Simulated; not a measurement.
## Relaxation of Cu₂Se

The calculation used DFT PBEsol, scalar-relativistic, plane waves, PAW. Run with 420 eV cutoff, 12×12×12 k-mesh, Gaussian smearing of 0.10 eV, no spin polarisation.

What was changed: relaxed at 10 GPa.

Other phases may be more stable at this pressure.

Input:

```yaml
crystal:
  lattice:
    - [0.0, 2.7704985725, 2.7704985725]
    - [2.7704985725, 0.0, 2.7704985725]
    - [2.7704985725, 2.7704985725, 0.0]
  atoms:
    - { symbol: Cu, position: [0.75, 0.75, 0.75] }
    - { symbol: Cu, position: [0.5, 0.5, 0.5] }
    - { symbol: Se, position: [0.0, 0.0, 0.0] }
basis:
  ecutwfc: 420
kpoints:
  mp_grid: { grid: [12, 12, 12] }
hamiltonian:
  xc: pbesol
scf:
  occupations: { method: gaussian, width: 0.1 }
output:
  forces: true
  stress: true
  eigenvalues: true
relax:
  adjacent_minimum: "off"
  f_tol: 0.008
  max_steps: 50
  cell: { stress_tol: 0.08, p_target: 10.0 }
```

F is the free energy. Steps run on the plane waves of an earlier cell, but the last one, and at times one on the way, on a freshly chosen basis, so a repeated geometry can differ a little in energy. The relaxation lowers the enthalpy F + PV at the target pressure, so F itself can rise.

Steps:

| step | F − F(1) (eV) | largest force component (eV/Å) | V (Å³/atom) | P (GPa) |
| --- | --- | --- | --- | --- |
| 1 | 0.0000 | 0.000 | 14.177 | 10.33 |
| 2 | -0.0041 | 0.000 | 14.198 | 10.10 |
| 3 | -0.0059 | 0.000 | 14.208 | 10.00 |
| 4 | -0.0059 | 0.000 | 14.208 | 10.00 |

Relaxed structure:

```xyz
3
Lattice="0.0000 2.7725 2.7725 2.7725 0.0000 2.7725 2.7725 2.7725 0.0000" Properties=species:S:1:pos:R:3 pbc="T T T"
Cu    4.1588    4.1588    4.1588
Cu    2.7725    2.7725    2.7725
Se    0.0000    0.0000    0.0000
```

The structure is cubic, space group F-43m (No. 216). Conventional cell: a = 5.545 Å, b = 5.545 Å, c = 5.545 Å, α = 90.00°, β = 90.00°, γ = 90.00°. Cu (site symmetry -43m) has 4 Se at 2.40 Å and 4 Cu at 2.40 Å as nearest neighbours. Cu (site symmetry -43m) has 4 Cu at 2.40 Å as nearest neighbours. Se (site symmetry -43m) is surrounded by 4 Cu at 2.40 Å.

The run converged. The run took roughly 50 core-seconds.